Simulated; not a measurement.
**YbS: projected density of states with PBEsol+U**

The system is YbS.

```
CELL_PARAMETERS angstrom
0.00000 2.83850 2.83850
2.83850 0.00000 2.83850
2.83850 2.83850 0.00000
ATOMIC_POSITIONS crystal
Yb 0.50000 0.50000 0.50000
S 0.00000 0.00000 0.00000
```

```json
{"Program": "unnamed code", "Task": "projected density of states", "Functional": "PBEsol", "Potentials or basis": "built-in PAW", "Cutoff": "420 eV (not typed: the program's choice for these potentials)", "k mesh": "8 × 8 × 8", "Occupations": "fermi-dirac, width 0.05 eV", "Spin": "collinear spin, ferromagnetic start", "Starting moments": "[1.0, 0.0] μB", "Hubbard terms": "Yb f U = 1 eV", "Hubbard projectors": "ortho-atomic (the default)", "Double counting": "fll (the default)"}
```

| Quantity | Value |
| --- | --- |
| Pressure | -5.5 GPa |
| Band gap on the k mesh | none (metal or under the smearing width) |
| Net moment | 0.00 μB per cell |
| Absolute moment | 0.00 μB per cell |
| Density of states at the Fermi level | 0.14 states/eV per cell |

Levels at points of the mesh, in eV from the Fermi level:
Spin up:
| k point | band 12 | band 13 | band 14 | band 15 | band 16 | band 17 | band 18 | band 19 |
| --- | --- | --- | --- | --- | --- | --- | --- | --- |
| (0.00, 0.00, 0.00) | -0.32 | -0.04 | -0.04 | -0.04 | 1.08 | 1.79 | 1.79 | 1.79 |
| (0.00, 0.00, -0.50) | -0.36 | -0.36 | -0.33 | -0.32 | 3.01 | 4.40 | 4.97 | 4.97 |
| (0.00, -0.50, -0.50) | -0.37 | -0.37 | -0.33 | -0.18 | -0.18 | 2.80 | 4.08 | 5.95 |
Spin down:
| k point | band 11 | band 12 | band 13 | band 14 | band 15 | band 16 | band 17 | band 18 | band 19 | band 20 |
| --- | --- | --- | --- | --- | --- | --- | --- | --- | --- | --- |
| (0.00, 0.00, 0.00) | -0.32 | -0.32 | -0.04 | -0.04 | -0.04 | 1.08 | 1.79 | 1.79 | 1.79 | 2.76 |
| (0.00, 0.00, -0.50) | -0.42 | -0.36 | -0.36 | -0.33 | -0.32 | 3.01 | 4.40 | 4.97 | 4.97 | 6.79 |
| (0.00, -0.50, -0.50) | -0.38 | -0.37 | -0.37 | -0.33 | -0.18 | -0.18 | 2.80 | 4.08 | 5.95 | 6.19 |

States per cell in windows of 0.5 eV (zero at the Fermi level; states under -8 eV left out):
```tsv
from (eV)	up	down	Yb 4f up	Yb 4f down	Yb 5d down	Yb 5d up	S 3p up	S 3p down
-8.0	0.00	0.00	0.00	0.00	0.00	0.00	0.00	0.00
-7.5	0.00	0.00	0.00	0.00	0.00	0.00	0.00	0.00
-7.0	0.00	0.00	0.00	0.00	0.00	0.00	0.00	0.00
-6.5	0.00	0.00	0.00	0.00	0.00	0.00	0.00	0.00
-6.0	0.08	0.08	0.00	0.00	0.02	0.02	0.04	0.04
-5.5	0.35	0.35	0.00	0.00	0.09	0.09	0.22	0.22
-5.0	0.43	0.43	0.00	0.00	0.07	0.07	0.30	0.30
-4.5	0.27	0.27	0.00	0.00	0.04	0.04	0.20	0.20
-4.0	1.19	1.19	0.02	0.02	0.23	0.23	0.92	0.92
-3.5	0.59	0.59	0.03	0.03	0.08	0.08	0.48	0.48
-3.0	0.08	0.08	0.01	0.01	0.01	0.01	0.07	0.07
-2.5	0.00	0.00	0.00	0.00	0.00	0.00	0.00	0.00
-2.0	0.00	0.00	0.00	0.00	0.00	0.00	0.00	0.00
-1.5	0.00	0.00	0.00	0.00	0.00	0.00	0.00	0.00
-1.0	0.00	0.00	0.00	0.00	0.00	0.00	0.00	0.00
-0.5	7.00	7.00	6.86	6.86	0.09	0.09	0.04	0.04
0.0	0.06	0.06	0.02	0.02	0.03	0.03	0.00	0.00
0.5	0.10	0.10	0.01	0.01	0.08	0.08	0.01	0.01
1.0	0.16	0.16	0.01	0.01	0.12	0.12	0.01	0.01
1.5	0.26	0.26	0.01	0.01	0.18	0.18	0.02	0.02
2.0	0.31	0.31	0.01	0.01	0.21	0.21	0.03	0.03
2.5	0.36	0.36	0.01	0.01	0.23	0.23	0.02	0.02
3.0	0.41	0.41	0.00	0.00	0.24	0.24	0.03	0.03
3.5	0.64	0.64	0.00	0.00	0.37	0.37	0.05	0.05
4.0	0.68	0.68	0.00	0.00	0.40	0.40	0.07	0.07
4.5	0.66	0.66	0.00	0.00	0.44	0.44	0.07	0.07
5.0	0.70	0.70	0.00	0.00	0.48	0.48	0.06	0.06
5.5	0.63	0.63	0.00	0.00	0.40	0.40	0.04	0.04
6.0	0.55	0.55	0.00	0.00	0.27	0.27	0.04	0.04
6.5	0.28	0.28	0.00	0.00	0.07	0.07	0.02	0.02
7.0	0.18	0.18	0.00	0.00	0.04	0.04	0.01	0.01
7.5	0.04	0.04	0.00	0.00	0.01	0.01	0.00	0.00
```

Eigenvalues of the final occupation matrices:
| site | spin | trace | eigenvalues |
| --- | --- | --- | --- |
| site 1 | 1 | 6.91 | 0.98 0.98 0.98 0.99 0.99 0.99 0.99 |
| site 1 | 2 | 6.91 | 0.98 0.98 0.98 0.99 0.99 0.99 0.99 |

It took 7 s on 2 threads of Arm Neoverse V2 (shared host), peak memory 0.36 GiB.

Caveat: the magnetic or orbital state may not be the lowest; spin-orbit coupling is left out, which moves the levels of the heavy elements; the PAW data sets come from PBE, with cores solved anew for the run's functional, which leaves a small shift of forces and pressure; the starting moments weren't kept. The state reached can hang on the start; a lower one may exist.
